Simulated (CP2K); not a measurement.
Sn2Ir under changes of volume

One of the cells (21.217 Å³/atom); the others are scaled copies at fixed shape and fractional positions:

```
CELL_PARAMETERS angstrom
4.48164 0.00000 0.00000
2.24082 3.88122 0.00000
2.24082 1.29374 3.65925
ATOMIC_POSITIONS crystal
Ir 0.00000 0.00000 0.00000
Sn 0.75000 0.75000 0.75000
Sn 0.25000 0.25000 0.25000
```

```yaml
Program: CP2K 2026.2
Functional: PBEsol
Potentials_or_basis: POTENTIAL_UZH Ir GTH-PBE-q17, Sn GTH-PBE-q4; TZVP-MOLOPT-PBE-GTH basis
Density_cutoff: 6123 eV
k_mesh: 7 × 7 × 7
Occupations: fermi-dirac, width 0.05 eV
Spin: no spin polarisation
```

| volume (Å³/atom) | energy over the lowest point (meV/atom) | pressure (GPa) |
| --- | --- | --- |
| 19.944 | 102.35 | 16.5 |
| 20.368 | 64.01 | 12.5 |
| 20.792 | ? | ? |
| 21.217 | 16.32 | 5.9 |
| 21.641 | 4.79 | 3.1 |
| 22.065 | 0.00 | 0.7 |
| 22.490 | 1.06 | -1.3 |

Problem. What does the run at 20.792 Å³/atom give?

Solution. Energy over the lowest point 35.69 meV/atom; pressure 9.0 GPa.

Worked out: A Birch-Murnaghan fit of order 3 (a polynomial in V^(-2/3)) to the other rows has its minimum at 22.19 Å³/atom with B0 = V·E''(V) = 112 GPa and B' = 6.2. It gives 35.75 meV/atom at 20.792 Å³/atom, against the run's 35.69, and -dE/dV = 8.9 GPa, against 9.0.

Energies are extrapolated to zero smearing.

Caveats: the potentials were made for another functional, which shifts forces and pressure; the basis of atomic orbitals isn't converged, which shifts pressures, moduli and gaps.

Time and hardware: 7 timed runs behind this (PBEsol single point; inputs of 3 atoms) took 74 s to 1.7 min of wall time each (median 84 s), on one thread of Intel Xeon Platinum 8488C (Sapphire Rapids). Launch command: `OMP_NUM_THREADS=1 cp2k.psmp -i sn2ir_eos.inp -o sn2ir_eos.out`. The hosts were shared, so the times are rough.
